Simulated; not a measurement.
# Ta on a W site in WSe2

Computed with an electronic-structure code, DFT PBE+D3(BJ), scalar-relativistic, plane waves, PAW. Settings: 420 eV cutoff, 2×2×2 k-mesh, shifted by half a step, Gaussian smearing of 0.01 eV, collinear spin in charge 0 alone.

Host crystal, relaxed:

```
W Se
1.0
     3.27901    0.00000    0.00000
    -1.63950    2.83971    0.00000
     0.00000    0.00000    7.00561
W Se
1 2
Direct
  0.00000 0.00000 0.00000
  0.33333 0.66667 0.24056
  0.33333 0.66667 0.75944
```

Supercell of 36 atoms, rows in host cell vectors: -2 0 -1; 2 2 -1; 0 -2 -1. Atoms relax at the host's cell from a start displaced at random by 0.05 Å near the defect, so other minima may exist. The cell is small, so energies carry finite-size errors of tenths of an eV. The host's Kohn–Sham gap is 1.25 eV. Atoms are taken from and returned to the elements' standard states. Charged cells are corrected for image charges with the computed static dielectric tensor (mean 11.2) and aligned with the host's potential at far atoms (alignment terms reach 0.12 eV). No band-filling term is added, and the Fermi level counts from the host's valence band top.

Spin-orbit coupling is left out, which matters for the bands and energies of heavy elements. Starting moments were lost in some runs.

Defect: Ta on a W site set at (0.000, 0.000, 0.000) of the host cell. Before relaxation its nearest neighbours are 6 Se at 2.54 Å.

```tsv
charge	E_f at the valence band top (eV)	over the neutral state (eV)	moment (μB)	largest move (Å)	atoms near the site
+1	-0.33	0.32	0.00	0.04	6 Se at 2.57 Å
0	-0.65	0.00	0.00	0.04	6 Se at 2.57 Å
-1	-0.46	0.19	0.00	0.04	6 Se at 2.57 Å
```

Among the charges computed the stable one is 0 at the valence band top, changing to -1 at 0.19 eV. In charge +1 the extra carrier would gain by moving to a band edge of the host, so it isn't bound in the gap. In charge +1, 0 the cell has partly filled bands: a level of the defect may be part filled, the carrier may sit in the host's bands, or levels may cross between the k points, so transitions that involve it are doubtful.

Wall times with 36 atoms in the input, where recorded: PBE+D3(BJ) single point, 14 s; PBE+D3(BJ) relaxation (3 runs), 75 s to 6.4 min each. They ran on 4 threads of Intel Xeon 6975P-C (Granite Rapids). Launch command: `dft run input.yaml --threads 4 --pin off --max-ram 10240MiB --backend cpu --events-out ev --progress --plain --runs-dir out`. The times give a sense of scale, and aren't a controlled comparison. The machines were shared, and the program was a development build.
